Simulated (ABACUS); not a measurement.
InP:

```
In P
1.0
     4.16811    0.00000    0.00000
    -2.08406    3.60969    0.00000
     0.00000    0.00000    6.83999
In P
2 2
Direct
  0.33333 0.66667 0.00020
  0.66667 0.33333 0.50020
  0.33333 0.66667 0.37480
  0.66667 0.33333 0.87480
```

Measurements of this composition are mostly on another form, of space group No. 216.

Base run:

- Program: ABACUS 3.10.1
- Functional: PBEsol
- Potentials or basis: SG15 ONCV 1.2 PBE
- Cutoff: 1361 eV
- Density cutoff: 5442 eV
- Basis: DZP LCAO (the cutoffs set its grid)
- k mesh: 7 × 7 × 4
- Occupations: fermi-dirac, width 0.05 eV
- Spin: no spin polarisation

Its results: band gap on the k mesh 0.67 eV, direct; pressure 0.5 GPa.

Problem. The run is repeated on the same cell with these changes: functional from PBEsol to LDA. What comes out?

Solution. Band gap on the k mesh 0.58 eV, direct; pressure -1.1 GPa.

LDA binds more tightly than PBEsol, so the same cell stands under less pressure.

Caveats: the atomic orbitals were generated for these runs and aren't a published set; the potentials were made for another functional, which shifts forces and pressure; spin-orbit coupling is left out, which moves the levels of the heavy elements; the basis of atomic orbitals isn't converged, which shifts pressures, moduli and gaps.

Wall times with 4 atoms in the input: LDA single point, 14 s; PBEsol single point, 17 s. They ran on 4 MPI ranks of Intel Xeon Platinum 8375C (Ice Lake). This isn't a like-for-like benchmark. The hosts were shared with other jobs, which can slow a run.
